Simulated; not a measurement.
# LaRhSi3 (LaSi3Rh-type): a single-point run

Wanted: a converged single-point run for LaRhSi3 (LaSi3Rh-type), and a check of what comes out. The structure is shown as the input types it.

Program: an electronic-structure code. Level of theory: DFT r2SCAN, scalar-relativistic, plane waves, PAW. These are calculated values, not measurements.

1 further run of the same task is left out (it didn't finish). Runs told in other sessions of the task aren't counted.

**What is known from experiment.**

LaRhSi₃: measured structural, superconducting and electronic properties

These values refer to the non-centrosymmetric tetragonal phase of LaRhSi₃, space group I4mm, with the BaNiSn₃ structure. Rietveld refinement of X-ray data from a powdered, arc-melted and annealed sample gave a = 4.2694 ± 0.0003 Å and c = 9.8357 ± 0.0010 Å at room temperature [1]. Thermal expansion and zero-point motion make this cell larger than a static one, by roughly a few tenths of a percent in length.

Polycrystalline material made in the same way becomes superconducting at 2.16 ± 0.08 K in zero field, as seen in magnetic susceptibility, resistivity and specific heat [1]. The normal-state specific heat gives an electronic coefficient of 6.04 mJ/(mol K²) per formula unit [1]. The T³ term, fitted between 2.25 and 7 K, corresponds to a Debye temperature of 357 K, counting all atoms in the formula unit [1].

De Haas–van Alphen work on single crystals, quoted from earlier studies, found effective masses up to 1.6 mₑ [1].

The least direct value is the electron-phonon coupling, λ ≈ 0.5, obtained from the transition and Debye temperatures by McMillan's formula with an assumed μ* = 0.13; the source concludes that coupling is weak [1]. A λ of this size would raise the electronic coefficient about 1.5-fold above the bare band value.

Sources

[1] "Specific heat and $\mu$SR study on the noncentrosymmetric superconductor LaRhSi3" (2011, arXiv:1108.0193)

The runs below aren't set against these values.

**1. The structure to begin with**

Symmetry: I4mm, No. 107, tetragonal system. The conventional cell has a = 4.273 Å, b = 4.273 Å, c = 9.857 Å, α = 90.00°, β = 90.00°, γ = 90.00°. La (site symmetry 4mm) is surrounded by 12 Si at 3.15 to 3.35 Å and 5 Rh at 3.38 to 3.41 Å. Rh (site symmetry 4mm) has 5 Si at 2.39 to 2.40 Å in its first shell of neighbours. Si (site symmetry 4mm) is surrounded by 1 Rh at 2.40 Å and 4 Si at 2.59 Å and 4 La at 3.15 Å. Si (site symmetry 2mm) has 2 Rh at 2.39 Å and 2 Si at 2.59 Å and 4 La at 3.17 to 3.35 Å in its first shell of neighbours.

As a file:

```
CELL_PARAMETERS angstrom
-2.13665 2.13665 4.92864
2.13665 -2.13665 4.92864
2.13665 2.13665 -4.92864
ATOMIC_POSITIONS crystal
La 0.99994 0.99994 0.00000
Rh 0.65448 0.65448 0.00000
Si 0.41136 0.41136 0.00000
Si 0.26210 0.76210 0.50000
Si 0.76210 0.26210 0.50000
```

**2. The run**

The input, input.yaml:

```yaml
crystal:
  lattice:
    - [-2.1366512519, 2.1366512519, 4.9286390548]
    - [2.1366512519, -2.1366512519, 4.9286390548]
    - [2.1366512519, 2.1366512519, -4.9286390548]
  atoms:
    - { symbol: La, position: [0.9999436177, 0.9999436177, 0.0] }
    - { symbol: Rh, position: [0.6544844823, 0.6544844823, 0.0] }
    - { symbol: Si, position: [0.4113630735, 0.4113630735, 0.0] }
    - { symbol: Si, position: [0.2621039082, 0.7621039082, 0.5] }
    - { symbol: Si, position: [0.7621039082, 0.2621039082, 0.5] }
basis:
  ecutwfc: 500
  ecutrho_ratio: 4
kpoints:
  mp_grid: { grid: [10, 10, 10] }
hamiltonian:
  xc: r2scan
scf:
  occupations: { method: gaussian, width: 0.05 }
  convergence: { dr2_threshold: 1.0e-14 }
  max_iter: 80
output:
  forces: true
  stress: true
```

The run is started by

```sh
dft run input.yaml --threads 4 --pin off --max-ram 7168MiB --backend cpu --events-out ev --progress --plain --runs-dir out
```

What happens when this is run?

This run ends as converged. That alone doesn't make the input a sound one.

Look at the input: scf.convergence.dr2_threshold is 1.0e-14. What could go wrong: threshold needlessly tight. Once met, so tight a threshold does no harm; it costs cycles.

To check: delete scf.convergence.dr2_threshold (the default then holds).

Time and hardware: of two timed runs behind this (inputs of 5 atoms), the shorter took 20 s of wall time and the longer 84 s, on 4 threads of Arm Neoverse V2. Of these: r2SCAN single point, 84 s. The hosts were shared, and the program was a development build.
